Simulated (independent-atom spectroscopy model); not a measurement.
## Microprobe k-ratios of InHg

Material: InHg, density 10.799 g/cm³ (from a cell in the Crystallography Open Database). Simulated microprobe data: single-scattering Monte Carlo (8000 tracks, Dirac elastic cross sections, Joy-Luo stopping), k-ratios against notional pure-element standards, absorption on the way out, no fluorescence or Coster-Kronig feeding. H to Be give no line.

Beam 20 keV at normal incidence, take-off angle 40°.

```csv
line,mass share (%),k-ratio,k / mass fraction,escaping fraction,mean depth (nm)
In Lα,36.4,0.286,0.79,0.61,250
Hg Mα,63.6,0.590,0.93,0.65,270
```

Run: 0.77 s of CPU time on 1 thread of Intel(R) Xeon(R) Processor @ 2.60GHz (shared host), peak memory 0.87 GiB. The time includes the standards where they had not yet been cached.
